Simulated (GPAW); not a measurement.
The system is CrB2.

```
Cr B
1.0
     2.97000    0.00000    0.00000
    -1.48500    2.57210    0.00000
     0.00000    0.00000    3.07000
Cr B
1 2
Cartesian
  0.0000 0.0000 0.0000
  1.4850 0.8574 1.5350
  0.0000 1.7147 1.5350
```

| Item | Value |
| --- | --- |
| Program | GPAW 26.7.0 |
| Task | relaxation of cell and atoms |
| Functional | PBEsol |
| Potentials or basis | PAW data sets generated in the run's folder for this functional |
| Cutoff | 800 eV |
| Basis | pw |
| k mesh | 7 × 7 × 6 |
| Occupations | fermi-dirac, width 0.05 eV |
| Spin | collinear spin, ferromagnetic start |
| Starting moments | [3.0, 0.0, 0.0] μB |

At the start: pressure -9.5 GPa; volume 7.82 Å³/atom.

**Question.** How do energy, volume and symmetry change on relaxing?

**Answer.** Over 6 steps the energy falls by 10.2 meV/atom and the volume is 7.49 Å³/atom (-4.2 %); space group P6/mmm (No. 191, to 0.05 Å); moment 0.93 μB per cell.

Step by step:
```tsv
step	energy change (eV)	largest force (eV/Å)	pressure (GPa)	volume (Å³)
1	0.0000	0.0000	-9.47	23.45
2	-0.0086	0.0000	-7.96	23.30
3	-0.0294	0.0000	0.53	22.47
4	-0.0297	0.0000	0.65	22.46
5	-0.0308	0.0000	0.31	22.45
6	-0.0307	0.0000	0.04	22.46
```

Final structure:
```xyz
3
Lattice="2.9516 0.0000 0.0000 -1.4758 2.5562 0.0000 0.0000 0.0000 2.9773" Properties=species:S:1:pos:R:3 pbc="T T T"
Cr    0.0000    0.0000    0.0000
B     1.4758    0.8521    1.4887
B     0.0000    1.7041    1.4887
```

Caveat: each step starts from the last one's moments, so a moment once lost doesn't come back; the real-space grid changes only in steps as the cell moves; a cell with one magnetic atom can't hold antiferromagnetic order, which such compounds often take.

The PBEsol cell relaxation behind this (3 atoms in its input) took 1.9 min (wall time) on one thread of Arm Neoverse V2. The host was shared, so the time is rough.
